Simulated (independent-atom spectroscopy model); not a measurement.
## KAlH₂CO₅: core-loss edges

Material: KAlH₂CO₅, density 2.397 g/cm³ (from a DFT-relaxed cell). Calculated core-loss signals from Born partial cross sections, each subshell integrated from its own tabulated edge; fine structure, white lines and giant resonances are missing. Listed are K, p, d and f edges from 35 to 3200 eV; where a pair is split by more than 0.35 of the window only the lower edge is given, and overlap of windows is ignored.

Conditions: 200 keV beam, collection semi-angle 50 mrad, window 100 eV.

```csv
edge (eV),assignment,relative intensity,cross section (b)
72,"Al L2,3",100.0,139000
284,C K,4.9,6740
295,"K L2,3",17.4,24100
532,O K,7.6,2100
1559,Al K,0.16,216
```

**Question.** How do the shares of the listed intensity compare with the atomic fractions?

**Answer.** Al: 77.0 % of the intensity, 10.0 % of the atoms; K: 13.4 % of the intensity, 10.0 % of the atoms; O: 5.8 % of the intensity, 50.0 % of the atoms; C: 3.7 % of the intensity, 10.0 % of the atoms. Partial cross sections fall steeply with edge energy. No peak is listed for H (not excited, outside the range or under the cut).
